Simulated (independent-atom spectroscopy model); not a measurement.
KHgAs: photoelectron survey

Material: KHgAs, density 5.957 g/cm³ (from a cell in the Crystallography Open Database). Peak areas are calculated for a homogeneous solid (computed cross sections, dipole angular factors, TPP-2M paths, tabulated binding energies of the elements, no chemical shifts). The TPP-2M gap parameter is set to 0, which shortens the paths if the solid is an insulator. At this photon energy non-dipole terms are ignored and TPP-2M is extrapolated. Listed are full shells bound by more than 14 eV, with kinetic energy above 150 eV and area above 1 % of the strongest (a doublet is listed only if both partners pass the cuts on binding and kinetic energy, and then whole if its stronger partner passes 1 %); Auger lines and the 2s levels of N, O and F are left out, and shallow levels are bands in real solids.

Conditions: photon energy 9251.7 eV, 54.7° between source and analyser.

```
binding energy (eV)  assignment  relative intensity
               64.5    Hg 5p3/2                 5.5
               83.1    Hg 5p1/2                 3.4
               99.9    Hg 4f7/2                 2.1
              104.0    Hg 4f5/2                 1.7
              127.0       Hg 5s                 3.4
              141.2    As 3p3/2                 2.8
              146.2    As 3p1/2                 1.5
              204.7       As 3s                 4.8
              358.8    Hg 4d5/2                19.9
              378.2    Hg 4d3/2                15.4
              378.6        K 2s                 4.7
              576.6    Hg 4p3/2                30.1
              680.2    Hg 4p1/2                17.6
              802.2       Hg 4s                15.2
             1323.6    As 2p3/2                17.9
             1359.1    As 2p1/2                 9.9
             1527.0       As 2s                27.2
             2295.0    Hg 3d5/2                79.8
             2385.0    Hg 3d3/2                60.5
             2847.0    Hg 3p3/2               100.0
             3279.0    Hg 3p1/2                53.9
             3562.0       Hg 3s                39.3
             3608.4        K 1s                46.2
```

Q: How do the shares of the listed intensity compare with the atomic fractions?

A: Hg: 79.6 % of the intensity, 33.3 % of the atoms; As: 11.4 % of the intensity, 33.3 % of the atoms; K: 9.0 % of the intensity, 33.3 % of the atoms. Subshell cross sections and mean free paths differ from peak to peak.
